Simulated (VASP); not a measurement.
# Ca2Pb (Pnma) in VASP: single point with PBE

Aim: the single point of Ca2Pb with PBE.

Everything below comes from runs of VASP 6.6.1. Logs are shortened: lines on timing, memory, paths and dates and some standing lists are left out, and cuts for length are marked.

### Step 1. The structure

It takes space group Pnma (No. 62, orthorhombic). The conventional cell has a = 7.990 Å, b = 5.128 Å, c = 9.574 Å, α = 90.00°, β = 90.00°, γ = 90.00°. Ca (site symmetry m) is surrounded by 4 Pb at 3.16 to 3.27 Å. Around Ca (site symmetry m) lie 5 Pb at 3.34 to 3.73 Å and 5 Ca at 3.75 to 3.80 Å. Around Pb (site symmetry m) lie 7 Ca at 3.16 to 3.44 Å.

The cell is a database's computed one.

### Step 2. Single point, PBE

INCAR

```
SYSTEM = Ca2Pb
PREC     = Accurate       ! precision mode
ENCUT    = 520            ! plane-wave cutoff, eV
EDIFF    = 1E-6           ! SCF threshold, eV
ISMEAR   = 0              ! smearing method
SIGMA    = 0.1            ! smearing width, eV
LREAL    = .FALSE.        ! projectors in reciprocal space
LASPH    = .TRUE.         ! aspherical terms in the spheres
NELM     = 100            ! most SCF steps
ALGO     = Fast           ! electronic algorithm
ISIF     = 2              ! what is computed and relaxed
LWAVE    = .FALSE.        ! write WAVECAR
LCHARG   = .TRUE.         ! write CHGCAR
GGA      = PE             ! functional
LELF     = .TRUE.         ! ELF
LVHAR    = .TRUE.       
NBANDS   = 80             ! bands
```

KPOINTS

```
regular mesh
0
G
  2 4 2
  0 0 0
```

POSCAR

```
Ca2Pb
1.0
    7.9896268800      0.0000000000      0.0000000000
    0.0000000000      5.1280441300      0.0000000000
    0.0000000000      0.0000000000      9.5742731100
Ca Pb
8 4
Direct
    0.8417933000      0.7500000000      0.4281676100
    0.1582067300      0.2500000000      0.5718324200
    0.3417932700      0.7500000000      0.0718323900
    0.6582067000      0.2500000000      0.9281675800
    0.9790279300      0.7500000000      0.8148988500
    0.0209721000      0.2500000000      0.1851011400
    0.4790279000      0.7500000000      0.6851011500
    0.5209720700      0.2500000000      0.3148988500
    0.2490815500      0.7500000000      0.3936690400
    0.7509184500      0.2500000000      0.6063309300
    0.7490815500      0.7500000000      0.1063309600
    0.2509184500      0.2500000000      0.8936690700
```

Potentials or basis: VASP PAW PBE potentials, release 64 (Ca_sv, Pb_d).

On the command line:

```console
cat potpaw_PBE.64/Ca_sv/POTCAR potpaw_PBE.64/Pb_d/POTCAR > POTCAR
mpirun -np 1 vasp_std > vasp.out
```

OUTCAR:

```text
SYSTEM = Ca2Pb
   PREC = Accurate
   ENCUT = 520
   EDIFF = 1E-6
   ISMEAR = 0
   LREAL = .FALSE.
   LASPH = .TRUE.
   NELM = 100
   ISIF = 2
   GGA = PE

 ion  position               nearest neighbor table
   1  0.842  0.750  0.428-  10 3.16  10 3.16  11 3.17   9 3.27
   2  0.158  0.250  0.572-   9 3.16   9 3.16  12 3.17  10 3.27
   3  0.342  0.750  0.072-  12 3.16  12 3.16   9 3.17  11 3.27
   4  0.658  0.250  0.928-  11 3.16  11 3.16  10 3.17  12 3.27
   5  0.979  0.750  0.815-  11 3.34  12 3.44  12 3.44
   6  0.021  0.250  0.185-  12 3.34  11 3.44  11 3.44
   7  0.479  0.750  0.685-   9 3.34  10 3.44  10 3.44
   8  0.521  0.250  0.315-  10 3.34   9 3.44   9 3.44
   9  0.249  0.750  0.394-   2 3.16   2 3.16   3 3.17   1 3.27   7 3.34   8 3.44   8 3.44
  10  0.751  0.250  0.606-   1 3.16   1 3.16   4 3.17   2 3.27   8 3.34   7 3.44   7 3.44
  11  0.749  0.750  0.106-   4 3.16   4 3.16   1 3.17   3 3.27   5 3.34   6 3.44   6 3.44
  12  0.251  0.250  0.894-   3 3.16   3 3.16   2 3.17   4 3.27   6 3.34   5 3.44   5 3.44

  LATTYP: Found a simple orthorhombic cell.
 ALAT       =     5.1280441300
 B/A-ratio  =     1.5580261553
 C/A-ratio  =     1.8670418716

  Lattice vectors:

 A1 = (   0.0000000000,  -5.1280441300,   0.0000000000)
 A2 = (   7.9896268800,   0.0000000000,   0.0000000000)
 A3 = (   0.0000000000,   0.0000000000,   9.5742731100)

Analysis of symmetry for initial positions (statically):
=====================================================================
 Subroutine PRICEL returns:
 Original cell was already a primitive cell.

 Routine SETGRP: Setting up the symmetry group for a
 simple orthorhombic supercell.

 Subroutine GETGRP returns: Found  8 space group operations
 (whereof  2 operations were pure point group operations)
 out of a pool of  8 trial point group operations.

The static configuration has the point symmetry S_2 .
 The point group associated with its full space group is D_2h.

Analysis of symmetry for dynamics (positions and initial velocities):
=====================================================================
 Subroutine PRICEL returns:
 Original cell was already a primitive cell.

 Routine SETGRP: Setting up the symmetry group for a
 simple orthorhombic supercell.

 Subroutine GETGRP returns: Found  8 space group operations
 (whereof  2 operations were pure point group operations)
 out of a pool of  8 trial point group operations.

The dynamic configuration has the point symmetry S_2 .
 The point group associated with its full space group is D_2h.

 Subroutine INISYM returns: Found  8 space group operations
 (whereof  2 operations are pure point group operations),
 and found     1 'primitive' translations

----------------------------------------------------------------------------------------

                                     Primitive cell

  volume of cell :     392.2691

  direct lattice vectors                    reciprocal lattice vectors
     7.989626880  0.000000000  0.000000000     0.125162290  0.000000000  0.000000000
     0.000000000  5.128044130  0.000000000     0.000000000  0.195006122  0.000000000
     0.000000000  0.000000000  9.574273110     0.000000000  0.000000000  0.104446571

  length of vectors
     7.989626880  5.128044130  9.574273110     0.125162290  0.195006122  0.104446571

  position of ions in fractional coordinates (direct lattice)
     0.841793300  0.750000000  0.428167610
     0.158206730  0.250000000  0.571832420
     0.341793270  0.750000000  0.071832390
     0.658206700  0.250000000  0.928167580
     0.979027930  0.750000000  0.814898850
     0.020972100  0.250000000  0.185101140
     0.479027900  0.750000000  0.685101150
     0.520972070  0.250000000  0.314898850
     0.249081550  0.750000000  0.393669040
     0.750918450  0.250000000  0.606330930
     0.749081550  0.750000000  0.106330960
     0.250918450  0.250000000  0.893669070

  ion indices of the primitive-cell ions
   primitive index   ion index
                 1           1
                 2           2
                 3           3
                 4           4
                 5           5
                 6           6
                 7           7
                 8           8
                 9           9
                10          10
                11          11
                12          12

----------------------------------------------------------------------------------------

 KPOINTS: regular mesh

Automatic generation of k-mesh.
 Grid dimensions read from file:
 generate k-points for:    2    4    2

 Generating k-lattice:

  Cartesian coordinates                     Fractional coordinates (reciprocal lattice)
     0.062581145  0.000000000  0.000000000     0.500000000  0.000000000  0.000000000
     0.000000000  0.048751531  0.000000000     0.000000000  0.250000000  0.000000000
     0.000000000  0.000000000  0.052223286     0.000000000  0.000000000  0.500000000

  Length of vectors
     0.062581145  0.048751531  0.052223286

  Shift w.r.t. Gamma in fractional coordinates (k-lattice)
     0.000000000  0.000000000  0.000000000

 Subroutine IBZKPT returns following result:
 ===========================================

 Found     12 irreducible k-points:

 Following reciprocal coordinates:
            Coordinates               Weight
  0.000000  0.000000  0.000000      1.000000
  0.500000  0.000000  0.000000      1.000000
  0.000000  0.250000  0.000000      2.000000
  0.500000  0.250000  0.000000      2.000000
  0.000000  0.500000  0.000000      1.000000
  0.500000  0.500000  0.000000      1.000000
  0.000000  0.000000  0.500000      1.000000
  0.500000  0.000000  0.500000      1.000000
  0.000000  0.250000  0.500000      2.000000
  0.500000  0.250000  0.500000      2.000000
  0.000000  0.500000  0.500000      1.000000
  0.500000  0.500000  0.500000      1.000000
   k-points           NKPTS =     12   k-points in BZ     NKDIM =     12   number of bands    NBANDS=     80
   number of dos      NEDOS =    301   number of ions     NIONS =     12
   total plane-waves  NPLWV = 172800
   dimension x,y,z NGX =    60 NGY =   40 NGZ =   72
   dimension x,y,z NGXF=   120 NGYF=   80 NGZF=  144
   ions per type =               8   4
   NGX,Y,Z   is equivalent  to a cutoff of  12.48, 12.97, 12.50 a.u.
   NGXF,Y,Z  is equivalent  to a cutoff of  24.97, 25.94, 25.00 a.u.
 SYSTEM =  Ca2Pb
   PREC   = accura    normal or accurate (medium, high low for compatibility)
   ISTART =      0    job   : 0-new  1-cont  2-samecut
   ICHARG =      2    charge: 1-file 2-atom 10-const
   ISPIN  =      1    spin polarized calculation?
   LNONCOLLINEAR =      F non collinear calculations
   LSORBIT =      F    spin-orbit coupling
   LASPH  =      T    aspherical Exc in radial PAW
   ENCUT  =  520.0 eV  38.22 Ry    6.18 a.u.  14.86  9.53 17.80*2*pi/ulx,y,z
   NELM   =    100;   NELMIN=  2; NELMDL= -5     # of ELM steps
   EDIFF  = 0.1E-05   stopping-criterion for ELM
   LREAL  =      F    real-space projection
   EDIFFG = 0.1E-04   stopping-criterion for IOM
   NSW    =      0    number of steps for IOM
   IBRION =     -1    ionic relax: 0-MD 1-quasi-New 2-CG
   NFREE  =      0    steps in history (QN), initial steepest desc. (CG)
   ISIF   =      2    stress and relaxation
   ISYM   =      2    0-nonsym 1-usesym 2-fastsym
   POTIM  = 0.5000    time-step for ionic-motion
   TEBEG  =    0.0;   TEEND  =   0.0 temperature during run
   PSTRESS=    0.0 pullay stress
   NELECT =     136.0000    total number of electrons
   NUPDOWN=      -1.0000    fix difference up-down
   EMIN   =  10.00;   EMAX   =-10.00  energy-range for DOS
   EFERMI =   0.00;   METHOD = LEGACY
   ISMEAR =     0;   SIGMA  =   0.10  broadening in eV -4-tet -1-fermi 0-gaus
   EFERMI_NEDOS =   21; number of points for ismear=-14 and -15
   IALGO  =     68    algorithm
   IMIX   =      4    mixing-type and parameters
     AMIX     =   0.40;   BMIX     =  1.00
     AMIX_MAG =   1.60;   BMIX_MAG =  1.00
  volume/ion in A,a.u.               =      32.69       220.60
  Fermi-wavevector in a.u.,A,eV,Ry     =   1.150076  2.173328 17.996075  1.322674
  Thomas-Fermi vector in A             =   2.286742
   LORBIT       =      0    0 simple, 1 ext, 2 COOP (PROOUT), +10 PAW based schemes
   GGA     = PE    functional components
   LHFCALC =     F    Hartree Fock is set to
   AEXX    =    0.0000 exact exchange contribution
   IVDW    =     0    specifies the selected vdW correction
   LEPSILON=     F    determine dielectric tensor
   LRPA    =     F    only Hartree local field effects (RPA)
 non-spin polarized calculation
 RMM-DIIS sequential band-by-band and
 Gauss-broadening in eV      SIGMA  =   0.10
  energy-cutoff  :      520.00
  volume of cell :      392.27
 maximum number of plane-waves:     10626
 NGX is ok and might be reduce to    60
   NGX = 29   NGY = 19   NGZ = 35

 number of electron     136.0000019 magnetization

 Free energy of the ion-electron system (eV)
  ---------------------------------------------------
  ext. energy  EPLUGINS =         0.00000000
  ---------------------------------------------------
  free energy    TOTEN  =       -36.26659241 eV

  energy without entropy =      -36.25679514  energy(sigma->0) =      -36.26169377

 E-fermi :   4.1451     XC(G=0):  -8.8827

 val. band max:        3.8814534851   @ k =   0.0000   0.2500   0.0000
 cond. band min:       4.1459522476   @ k =   0.0000   0.0000   0.0000
 fundamental gap:      0.2644987625
 Fermi energy:         4.1450750579

 k-point     1 :       0.0000    0.0000    0.0000
  band No.  band energies     occupation
      1     -37.7881      2.00000
      2     -37.7869      2.00000
      3     -37.7860      2.00000
      4     -37.7851      2.00000
      5     -37.3518      2.00000
      6     -37.3517      2.00000
[... 72 lines left out ...]
     79       5.8023      0.00000
[... 912 lines left out ...]
     79       5.9961      0.00000
     80       6.3206      0.00000

------------------------ aborting loop because EDIFF is reached ----------------------------------------

  FORCE on cell =-STRESS in cart. coord.  units (eV):
  Direction    XX          YY          ZZ          XY          YZ          ZX
  --------------------------------------------------------------------------------------
  -------------------------------------------------------------------------------------
  Total        0.3419783      2.0274007      1.6484425      0.0000000      0.0000000      0.0000000
  in kB        1.3967706      8.2806821      6.7328713      0.0000000      0.0000000      0.0000000
  external PRESSURE =       5.4701080 kB  Pullay stress =       0.0000000 kB

 VOLUME and BASIS-vectors are now :
 -----------------------------------------------------------------------------
  energy-cutoff  :      520.00
  volume of cell :      392.27
      direct lattice vectors                 reciprocal lattice vectors
     7.989626880  0.000000000  0.000000000     0.125162290  0.000000000  0.000000000
     0.000000000  5.128044130  0.000000000     0.000000000  0.195006122  0.000000000
     0.000000000  0.000000000  9.574273110     0.000000000  0.000000000  0.104446571

 POSITION                                       TOTAL-FORCE (eV/Angst)
 -----------------------------------------------------------------------------------
      6.72561      3.84603      4.09939        -0.003268      0.000000     -0.001513
      1.26401      1.28201      5.47488         0.003268     -0.000000      0.001513
      2.73080      3.84603      0.68774        -0.003268     -0.000000      0.001513
      5.25883      1.28201      8.88653         0.003268     -0.000000     -0.001513
      7.82207      3.84603      7.80206         0.011306     -0.000000     -0.031918
      0.16756      1.28201      1.77221        -0.011306     -0.000000      0.031918
      3.82725      3.84603      6.55935         0.011306     -0.000000      0.031918
      4.16237      1.28201      3.01493        -0.011306     -0.000000     -0.031918
      1.99007      3.84603      3.76909         0.039965     -0.000000     -0.033596
      5.99956      1.28201      5.80518        -0.039965      0.000000      0.033596
      5.98488      3.84603      1.01804         0.039965      0.000000      0.033596
      2.00474      1.28201      8.55623        -0.039965     -0.000000     -0.033596
 -----------------------------------------------------------------------------------
    total drift:                               -0.000835      0.000000      0.001128

  FREE ENERGIE OF THE ION-ELECTRON SYSTEM (eV)
  ---------------------------------------------------
  free  energy   TOTEN  =       -36.2665924115 eV

  energy  without entropy=      -36.2567951357  energy(sigma->0) =      -36.26169377
```

Wall time 21 min (1 thread of Intel Xeon Platinum 8488C (Sapphire Rapids), shared host); peak memory 0.58 GiB.

Results:

```
Free energy            : -36.2666 eV
Pressure               : 0.5 GPa
Largest force          : 0.052 eV/Å
Band gap on the k mesh : none (metal or under the smearing width)
```

Forces in eV/Å, atoms in the order of the input:
```
Ca  -0.003  0.000 -0.002
Ca   0.003  0.000  0.002
Ca  -0.003  0.000  0.002
Ca   0.003  0.000 -0.002
Ca   0.011  0.000 -0.032
Ca  -0.011  0.000  0.032
Ca   0.011  0.000  0.032
Ca  -0.011  0.000 -0.032
Pb   0.040  0.000 -0.034
Pb  -0.040  0.000  0.034
Pb   0.040  0.000  0.034
Pb  -0.040  0.000 -0.034
```

Stress tensor (GPa, compression positive):
```
0.14 0.00 0.00
0.00 0.83 0.00
0.00 0.00 0.67
```

Levels at points of the mesh, in eV from the Fermi level:
| k point | band 64 | band 65 | band 66 | band 67 | band 68 | band 69 | band 70 | band 71 | band 72 | band 73 |
| --- | --- | --- | --- | --- | --- | --- | --- | --- | --- | --- |
| (0.00, 0.00, 0.00) | -0.74 | -0.74 | -0.74 | -0.72 | 0.00 | 0.03 | 0.15 | 0.63 | 1.04 | 1.09 |
| (0.50, 0.00, 0.00) | -0.91 | -0.84 | -0.84 | -0.70 | -0.70 | 0.60 | 0.60 | 0.78 | 0.78 | 1.21 |
| (0.00, 0.50, 0.00) | -1.58 | -1.13 | -1.13 | -0.83 | -0.83 | 0.30 | 0.30 | 0.83 | 0.83 | 1.21 |
| (0.50, 0.50, 0.00) | -1.77 | -0.73 | -0.73 | -0.73 | -0.73 | 0.89 | 0.89 | 0.89 | 0.89 | 1.09 |
| (0.00, 0.00, 0.50) | -0.88 | -0.70 | -0.70 | -0.44 | -0.44 | 0.51 | 0.51 | 1.18 | 1.18 | 1.21 |
| (0.50, 0.00, 0.50) | -0.88 | -0.73 | -0.73 | -0.73 | -0.73 | 0.72 | 0.72 | 0.79 | 0.79 | 1.40 |
| (0.00, 0.50, 0.50) | -1.25 | -1.12 | -1.12 | -0.80 | -0.80 | 0.10 | 0.10 | 0.70 | 0.70 | 0.79 |
| (0.50, 0.50, 0.50) | -1.17 | -0.93 | -0.93 | -0.93 | -0.93 | 0.56 | 0.56 | 0.56 | 0.56 | 0.94 |

Caveat: the k mesh is coarse (spacing up to 0.39 Å⁻¹), so the values aren't converged. Spin-orbit coupling is left out, which matters for the levels of Pb.
